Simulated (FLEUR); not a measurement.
# PdRh (R-3m) in FLEUR: a series of runs

One crystal, PdRh, is run at these levels: PBEsol; tasks: equation of state.

All numbers are computed with FLEUR MaX-R8.1 (later development tree); they aren't measurements. Logs are shortened: lines on timing, memory, paths and dates and some standing lists are left out, and cuts for length are marked.

**1. Starting point**

Symmetry: R-3m, No. 166, trigonal system. Conventional cell: a = 2.758 Å, b = 2.758 Å, c = 13.486 Å, α = 90.00°, β = 90.00°, γ = 120.00°. Around Pd (site symmetry -3m) lie 6 Rh at 2.75 Å and 6 Pd at 2.76 Å. Rh (site symmetry -3m) has 6 Pd at 2.75 Å and 6 Rh at 2.76 Å as nearest neighbours.

The cell comes from a database or a generator and needn't be the stable form of this composition.

**2. Equation of state, PBEsol, 13.92 Å³/atom (volume scaled by 0.94)**

The input, inp.xml:

```xml
<?xml version="1.0" encoding="UTF-8" standalone="no"?>
<fleurInput fleurInputVersion="0.39">
   <comment>
      PdRh                                                                                                
   </comment>
   <calculationSetup>
      <cutoffs Kmax="4.19" Gmax="13.0" GmaxXC="13.0" numbands="0"/>
      <scfLoop itmax="60" minDistance="0.00001" maxIterBroyd="15" imix="Anderson" alpha="0.05" precondParam="0.0" spinf="2.0" sdNocoIR="T"/>
      <coreElectrons ctail="T" frcor="F" kcrel="0" coretail_lmax="0"/>
      <xcFunctional name="PBEs" relativisticCorrections="F"/>
      <magnetism jspins="1"/>
      <soc l_soc="F" theta="0.0" phi="0.0" spav="F"/>
      <expertModes spex="0" secvar="F"/>
      <geometryOptimization l_f="F" forcealpha="1.0" forcemix="BFGS" epsdisp="0.0005" epsforce="0.0002"/>
      <ldaU l_linMix="F" mixParam="0.05" spinf="1.0"/>
   </calculationSetup>
   <cell>
      <bzIntegration valenceElectrons="35.0" mode="hist" fermiSmearingEnergy="0.00183747">
         <kPointListSelection listName="default-1"/>
         <!-- k-points included here -->
         <xi:include xmlns:xi="http://www.w3.org/2001/XInclude" href="kpts.xml"> </xi:include>
      </bzIntegration>
      <!-- symmetry operations included here -->
      <xi:include xmlns:xi="http://www.w3.org/2001/XInclude" href="sym.xml"> </xi:include>
      <bulkLattice scale="0.9795861087">
         <bravaisMatrix>
            <row-1>    2.6063385657286111     1.5047702725715142     8.4947838988907094</row-1>
            <row-2>   -2.6063385657286111     1.5047702725715142     8.4947838988907094</row-2>
            <row-3>    0.0000000000000000    -3.0095405451430284     8.4947838988907094</row-3>
         </bravaisMatrix>
      </bulkLattice>
   </cell>
   <atomSpecies>
      <species name="Palladium (Pd)" element="Pd" atomicNumber="46">
[... 17 lines left out ...]
         <mtSphere radius="2.34" gridPoints="797" logIncrement="0.016"/>
         <atomicCutoffs lmax="10" lnonsphr="10"/>
         <electronConfig flipSpins="F">
            <coreConfig>(1s1/2) (2s1/2) (2p1/2) (2p3/2) (3s1/2) (3p1/2) (3p3/2) (3d3/2) (3d5/2)</coreConfig>
            <valenceConfig>(4s1/2) (4p1/2) (4p3/2) (5s1/2) (4d3/2) (4d5/2)</valenceConfig>
            <stateOccupation state="(5s1/2)" spinUp="0.500000" spinDown="0.500000"/>
            <stateOccupation state="(4d3/2)" spinUp="1.600000" spinDown="1.600000"/>
            <stateOccupation state="(4d5/2)" spinUp="2.400000" spinDown="2.400000"/>
         </electronConfig>
         <energyParameters s="5" p="5" d="4" f="4"/>
         <lo type="SCLO" l="0" n="4" eDeriv="0"/>
         <lo type="SCLO" l="1" n="4" eDeriv="0"/>
         <lo type="SCLO" l="1" n="4" eDeriv="1"/>
         <lo type="SCLO" l="2" n="4" eDeriv="2"/>
         <lo type="SCLO" l="3" n="4" eDeriv="2"/>
      </species>
   </atomSpecies>
   <atomGroups>
      <atomGroup species="Palladium (Pd)">
         <relPos label="                   1">.0000000000 .0000000000 .0000000000</relPos>
         <force calculate="T" relaxXYZ="TTT"/>
      </atomGroup>
      <atomGroup species="Rhodium (Rh)">
         <relPos label="                   2">1.000/2.000 1.000/2.000 1.000/2.000</relPos>
         <force calculate="T" relaxXYZ="TTT"/>
      </atomGroup>
   </atomGroups>
   <output dos="F" band="F" slice="F">
      <checks vchk="F" cdinf="F"/>
      <bandDOS minEnergy="-.5*Htr" maxEnergy="0.5*Htr" sigma="0.015" storeEVData="T"/>
      <vacuumDOS vacdos="F" integ="F" star="F" nstars="0" locx1="0.0" locy1="0.0" locx2="0.0" locy2="0.0" nstm="0" tworkf="0.0"/>
      <unfoldingBand unfoldBand="F" supercellX="1" supercellY="1" supercellZ="1"/>
      <plotting iplot="0" polar="F">
         <plot TwoD="T" vec1="  1.0  0.0  0.0" vec2="  0.0  1.0  0.0" vec3="  0.0  0.0  1.0" zero="  0.0  0.0  0.0" file="plot"/>
      </plotting>
      <chargeDensitySlicing numkpt="0" minEigenval="0.0" maxEigenval="0.0" nnne="0" pallst="F"/>
      <specialOutput eonly="F"/>
      <moessbauerParams electricFieldGradient="T" isomerShift="T" coreHyperfine="T" valenceHyperfine="T"/>
      <magneticCircularDichroism mcd="F" energyLo="-10.0" energyUp="0.0"/>
   </output>
  <!-- We include the file relax.xml here to enable relaxations (see documentation) -->
  <xi:include xmlns:xi="http://www.w3.org/2001/XInclude" href="relax.xml"> <xi:fallback/> </xi:include>
</fleurInput>
```

Potentials or basis: all-electron, FLAPW.

Started as:

```sh
inpgen -f crystal.txt -profile fastHighL
# inp.xml edited to the form shown
fleur_MPI
```

The log of the run:

```text
Welcome to FLEUR        (www.flapw.de)
      MaX-Release 8.1          (www.max-centre.eu)

 ========== k-point set info ==========
 Selected k-point list: default-1
 k-point list type: mesh
 11 x 11 x 11
 Number of k points: 146

 ------------Calculation Setup---------------------------
 Number of MPI-tasks      :            1
 Number of PE/node        :            1
 Number of OMP-threads    :            1
 Most efficient MPI parallelization for:
           1           2          73         146
 Additional eigenvalue parallelization possible
 Number of basis functions:          314
 Approximate size of matrices (H+S) per k-point:         0.001 GB
 --------------------------------------------------------
 Iteration:     1   Distance:      17.19550768 me/bohr^3
 Iteration:     2   Distance:      15.01726189 me/bohr^3
 Iteration:     3   Distance:       5.51520296 me/bohr^3
 Iteration:     4   Distance:       4.36923965 me/bohr^3
 Iteration:     5   Distance:       6.30660848 me/bohr^3
 Iteration:     6   Distance:       2.29719004 me/bohr^3
 Iteration:     7   Distance:       2.04347289 me/bohr^3
 Iteration:     8   Distance:       0.13548460 me/bohr^3
 Iteration:     9   Distance:       0.23513047 me/bohr^3
 Iteration:    10   Distance:       0.02517710 me/bohr^3
 Iteration:    11   Distance:       0.03009783 me/bohr^3
 Iteration:    12   Distance:       0.00952398 me/bohr^3
 Iteration:    13   Distance:       0.00100003 me/bohr^3
 Iteration:    14   Distance:       0.00140447 me/bohr^3
 Iteration:    15   Distance:       0.00024663 me/bohr^3
 Iteration:    16   Distance:       0.00017215 me/bohr^3
 Iteration:    17   Distance:       0.00013956 me/bohr^3
 Iteration:    18   Distance:       0.00005958 me/bohr^3
 Iteration:    19   Distance:       0.00001467 me/bohr^3
 Iteration:    20   Distance:       0.00000323 me/bohr^3

 ********************************************************************
 Run finished successfully
 Stop message:
   all done
 ********************************************************************
```

It took 2.3 min on 1 thread of Arm Neoverse V2, shared host; peak memory 0.08 GiB.

Results:

* Free energy: -267420.5294 eV
* Band gap on the k mesh: none (metal or under the smearing width)
* Valence electrons inside the program's atomic spheres: Pd 16.47; Rh 15.30 (radii Pd 2.34, Rh 2.34 bohr)

**3. Equation of state, PBEsol, 14.22 Å³/atom (volume scaled by 0.96)**

Changes to inp.xml since step 2:

```diff
@@ -24,3 +24,3 @@
       <xi:include xmlns:xi="http://www.w3.org/2001/XInclude" href="sym.xml"> </xi:include>
-      <bulkLattice scale="0.9795861087">
+      <bulkLattice scale="0.9864848297">
          <bravaisMatrix>
```

Potentials or basis: all-electron, FLAPW.

Started as:

```sh
inpgen -f crystal.txt -profile fastHighL
# inp.xml edited to the form shown
fleur_MPI
```

It took 2.3 min on 1 thread of Arm Neoverse V2, shared host; peak memory 0.08 GiB.

The run converged. Its results:

```
Free energy                                           : -267420.5262 eV
Band gap on the k mesh                                : none (metal or under the smearing width)
Valence electrons inside the program's atomic spheres : Pd 16.44; Rh 15.27 (radii Pd 2.34, Rh 2.34 bohr)
```

**4. Equation of state, PBEsol, 14.51 Å³/atom (volume scaled by 0.98)**

Changes to inp.xml since step 3:

```diff
@@ -24,3 +24,3 @@
       <xi:include xmlns:xi="http://www.w3.org/2001/XInclude" href="sym.xml"> </xi:include>
-      <bulkLattice scale="0.9864848297">
+      <bulkLattice scale="0.9932883884">
          <bravaisMatrix>
```

Started as:

```sh
inpgen -f crystal.txt -profile fastHighL
# inp.xml edited to the form shown
fleur_MPI
```

It took 2.3 min on 1 thread of Arm Neoverse V2, shared host; peak memory 0.08 GiB.

Results (log left out):

- Free energy: -267420.5053 eV
- Band gap on the k mesh: none (metal or under the smearing width)
- Valence electrons inside the program's atomic spheres: Pd 16.41; Rh 15.24 (radii Pd 2.34, Rh 2.34 bohr)

**5. Equation of state, PBEsol, 14.81 Å³/atom**

Changes to inp.xml since step 4:

```diff
@@ -24,3 +24,3 @@
       <xi:include xmlns:xi="http://www.w3.org/2001/XInclude" href="sym.xml"> </xi:include>
-      <bulkLattice scale="0.9932883884">
+      <bulkLattice scale="1.0000000000">
          <bravaisMatrix>
```

Started as:

```sh
inpgen -f crystal.txt -profile fastHighL
# inp.xml edited to the form shown
fleur_MPI
```

Wall time 2.4 min (1 thread of Arm Neoverse V2, shared host); peak memory 0.08 GiB.

Results (log left out):

| Item | Value |
| --- | --- |
| Free energy | -267420.4690 eV |
| Band gap on the k mesh | none (metal or under the smearing width) |
| Valence electrons inside the program's atomic spheres | Pd 16.39; Rh 15.21 (radii Pd 2.34, Rh 2.34 bohr) |

**6. Equation of state, PBEsol, 15.11 Å³/atom (volume scaled by 1.02)**

Changes to inp.xml since step 5:

```diff
@@ -24,3 +24,3 @@
       <xi:include xmlns:xi="http://www.w3.org/2001/XInclude" href="sym.xml"> </xi:include>
-      <bulkLattice scale="1.0000000000">
+      <bulkLattice scale="1.0066227096">
          <bravaisMatrix>
```

Potentials or basis: all-electron, FLAPW.

Started as:

```sh
inpgen -f crystal.txt -profile fastHighL
# inp.xml edited to the form shown
fleur_MPI
```

Wall time 2.5 min (1 thread of Arm Neoverse V2, shared host); peak memory 0.09 GiB.

It converged, with:

| Item | Value |
| --- | --- |
| Free energy | -267420.4190 eV |
| Band gap on the k mesh | none (metal or under the smearing width) |
| Valence electrons inside the program's atomic spheres | Pd 16.37; Rh 15.19 (radii Pd 2.34, Rh 2.34 bohr) |

**7. Equation of state, PBEsol, 15.40 Å³/atom (volume scaled by 1.04)**

Changes to inp.xml since step 6:

```diff
@@ -24,3 +24,3 @@
       <xi:include xmlns:xi="http://www.w3.org/2001/XInclude" href="sym.xml"> </xi:include>
-      <bulkLattice scale="1.0066227096">
+      <bulkLattice scale="1.0131594038">
          <bravaisMatrix>
```

Started as:

```sh
inpgen -f crystal.txt -profile fastHighL
# inp.xml edited to the form shown
fleur_MPI
```

It took 2.6 min on 1 thread of Arm Neoverse V2, shared host; peak memory 0.08 GiB.

Results (log left out):

```
Free energy                                           : -267420.3572 eV
Band gap on the k mesh                                : none (metal or under the smearing width)
Valence electrons inside the program's atomic spheres : Pd 16.35; Rh 15.16 (radii Pd 2.34, Rh 2.34 bohr)
```

**8. Equation of state, PBEsol, 15.70 Å³/atom (volume scaled by 1.06)**

Changes to inp.xml since step 7:

```diff
@@ -24,3 +24,3 @@
       <xi:include xmlns:xi="http://www.w3.org/2001/XInclude" href="sym.xml"> </xi:include>
-      <bulkLattice scale="1.0131594038">
+      <bulkLattice scale="1.0196128224">
          <bravaisMatrix>
```

Started as:

```sh
inpgen -f crystal.txt -profile fastHighL
# inp.xml edited to the form shown
fleur_MPI
```

Wall time 2.6 min (1 thread of Arm Neoverse V2, shared host); peak memory 0.08 GiB.

It converged, with:

```
Free energy                                           : -267420.2850 eV
Band gap on the k mesh                                : none (metal or under the smearing width)
Valence electrons inside the program's atomic spheres : Pd 16.33; Rh 15.14 (radii Pd 2.34, Rh 2.34 bohr)
```

**9. Equation of state, PBEsol**

Potentials or basis: all-electron, FLAPW.

This step only gathers the single runs of the series.

Results:

* Equilibrium volume: 14.02 Å³/atom
* Bulk modulus at fixed shape and positions: 247 GPa
* Pressure derivative of the bulk modulus: 5.2

Energy against volume, from the lowest point:
| volume (Å³/atom) | energy (meV/atom) |
| --- | --- |
| 13.922 | 0.00 |
| 14.218 | 1.57 |
| 14.515 | 12.06 |
| 14.811 | 30.21 |
| 15.107 | 55.20 |
| 15.403 | 86.11 |
| 15.699 | 122.20 |

Caveat: the cell was scaled at fixed shape and fractional positions, which overstates the stiffness of a crystal with free parameters, most of all of layers and chains.
